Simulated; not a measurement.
Charge transition levels of the F interstitial in HfO₂, term by term

Level of theory: DFT PBE, scalar-relativistic, plane waves, PAW. Settings: 420 eV cutoff, 2×2×2 k-mesh, shifted by half a step, Gaussian smearing of 0.01 eV, collinear spin in charge 0 alone.

Host crystal, relaxed:

```yaml
crystal:
  lattice:
    - [5.29380, 0.00000, 0.00000]
    - [0.00000, 5.06923, 0.00000]
    - [0.00000, 0.00000, 5.10096]
  atoms:
    - { symbol: Hf, position: [0.03262, 0.26629, 0.23999] }
    - { symbol: Hf, position: [0.46738, 0.26629, 0.73999] }
    - { symbol: Hf, position: [0.53262, 0.73371, 0.23999] }
    - { symbol: Hf, position: [0.96738, 0.73371, 0.73999] }
    - { symbol: O, position: [0.36539, 0.06760, 0.38315] }
    - { symbol: O, position: [0.13461, 0.06760, 0.88315] }
    - { symbol: O, position: [0.72918, 0.46281, 0.48986] }
    - { symbol: O, position: [0.77082, 0.46281, 0.98986] }
    - { symbol: O, position: [0.27082, 0.53719, 0.98986] }
    - { symbol: O, position: [0.22918, 0.53719, 0.48986] }
    - { symbol: O, position: [0.86539, 0.93240, 0.38315] }
    - { symbol: O, position: [0.63461, 0.93240, 0.88315] }
```

The F interstitial was set at (0.167, 0.833, 0.167) of the host cell, in a supercell of 24 sites (274 Å³), relaxed at fixed cell in each charge q, from a start with the atoms near it displaced at random. In charges 0, -1 some atom moved by up to 1.3 Å, so the relaxed defect can differ in kind from the start: near the site, 1 O at 1.84 Å, 1 O at 1.88 Å, 1 O at 1.93 Å, 1 O at 2.00 Å, 1 Hf at 2.04 Å became 1 Hf at 2.20 Å, 1 Hf at 2.23 Å, 1 O at 2.28 Å, 1 Hf at 2.29 Å, 1 O at 2.40 Å, 1 O at 2.42 Å, 1 O at 2.48 Å, 1 O at 2.62 Å, 1 O at 2.65 Å, 2 O at 2.82 Å (charge 0); 1 Hf at 2.16 Å, 1 O at 2.22 Å, 1 Hf at 2.30 Å, 1 Hf at 2.32 Å, 1 O at 2.35 Å, 1 O at 2.39 Å, 1 O at 2.40 Å, 1 O at 2.42 Å, 1 O at 2.65 Å, 1 O at 2.67 Å, 1 O at 2.73 Å (charge -1). The host's Kohn–Sham gap is 4.36 eV and its static dielectric constant 24.2 (mean). For each charge: the supercell's free energy over the neutral one with q electrons exchanged at the valence band top, F(q) − F(0) + qE_v; the image-charge term; and the term that aligns the potential far from the defect with the host's.

Spin-orbit coupling is left out, which matters for the bands and energies of heavy elements.

```
 q F(q) − F(0) + qE_v (eV) image charge (eV) alignment (eV)
 0                    0.000              0.000           0.000
-1                    0.678              0.133          -0.445
```

Add the terms and find the levels between neighbouring charges, ε(q/q′) = [A(q′) − A(q)]/(q − q′), with and without the two corrections.

A(q): 0.000 eV for 0, 0.366 eV for -1.
| level | corrected (eV over E_v) | uncorrected (eV) |
| --- | --- | --- |
| (0/-1) | 0.37 | 0.68 |

As a check, a point charge in a simple cubic cell of this volume has q²αe²/(2εL) = 0.130 q² eV (e² = 14.40 eV Å, α = 2.837, L = 6.49 Å); the shape of the real cell and the anisotropy of ε can change it somewhat. The term grows as q², so it pushes donor levels down and acceptor levels up. The program doubts the alignment for q = -1, so levels beside it are uncertain by about that term.

Which of these charges is lowest with the Fermi level at the valence band top, at mid-gap and at the conduction band bottom?

The line A(q) + qE_F that lies lowest gives the charge: 0 at E_F = 0.00 eV, -1 at E_F = 2.18 eV, -1 at E_F = 4.36 eV. Charges beyond those computed could lie lower near the band edges.

The neutral defect forms at 0.33 eV with atoms taken from and returned to the elements. What are the formation energies at those three Fermi levels, and what share of sites would hold the defect at 1200 K with E_F at mid-gap, if the host still stood at that temperature?

E_f = E_f(0) + A(q) + qE_F = 0.33, -1.49, -3.67 eV. With E_f this low the dilute formula fails: the defect would form in large numbers and pin the Fermi level, or these chemical potentials lie outside the host's range of stability. This is the F-rich limit; a poorer supply of F, or a competing compound of it, raises E_f. The small cell and the narrow Kohn–Sham gap leave errors of tenths of an eV or more.

This form isn't the usual stable structure of the compound.

Run times: 6 of the runs behind this (inputs of 2 to 25 atoms) took 3.8 s to 2.9 min of wall time each (median 21 s), on 1 to 4 threads of Arm Neoverse V1 or Intel Xeon 6975P-C (Granite Rapids), where recorded. Among them: PBE single point (24 atoms), 8.6 s on 4 threads; PBE relaxation (2 runs, 25 atoms), 26 s to 2.9 min each on 4 threads. Launch command of the longest: `dft run input.yaml --threads 4 --pin off --max-ram 10240MiB --backend cpu --events-out ev --progress --plain --runs-dir out`. This isn't a like-for-like benchmark. Some machines were shared, and the program was a development build.
